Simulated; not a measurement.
Calculated coordination and 17O quadrupole coupling for WO₃

Cell: a computed structure from the Materials Project (it need not be an observed phase).

```cif
data_WO3
_symmetry_space_group_name_H-M 'Pbcm'
_symmetry_Int_Tables_number 57
_cell_length_a 3.8994
_cell_length_b 7.6655
_cell_length_c 7.4976
_cell_angle_alpha 90.000
_cell_angle_beta 90.000
_cell_angle_gamma 90.000
loop_
_atom_site_label
_atom_site_type_symbol
_atom_site_symmetry_multiplicity
_atom_site_Wyckoff_symbol
_atom_site_fract_x
_atom_site_fract_y
_atom_site_fract_z
W W 4 d 0.9428 0.9741 0.7500
O5 O 4 d 0.9930 0.7587 0.2500
O6 O 4 d 0.5108 0.0105 0.2500
O7 O 4 a 0.0000 0.0000 0.5000
```

One atom of each set is listed.

Computed with an electronic-structure code: DFT, PBE, plane waves and PAW, scalar-relativistic, 420 eV cutoff, Γ-centred 5×3×3 k-points, Fermi–Dirac smearing 0.02 eV.

Q(17O) = -25.58 mb.

Task: Order the O environments from the weakest to the strongest quadrupole coupling.
A. O6: 2 W at 1.77–2.13 Å, angle 173°
B. O7: 2 W at 1.90 Å, angle 180°
C. O5: 2 W at 1.80–2.06 Å, angle 179°

Result: A (1.54 MHz, η = 0.26), C (2.19 MHz, η = 0.39), B (3.37 MHz, η = 0.07).

At O6 V_zz points along the line of its two bonds (within 6°). At O5 V_zz points along the shorter of its two bonds, to W (within 11°).

Without spin–orbit coupling the gradients at and beside W can be off by some per cent, at some sites by more.

Time and hardware: a run of the calculation behind this (16 atoms in its input) needed 20 s on one thread of Arm Neoverse V1. Command: `dft run input.yaml --threads 1 --pin off --max-ram 2560MiB --backend cpu --events-out ev --progress --plain --runs-dir out`. The host was shared with other jobs. The program was a development build.
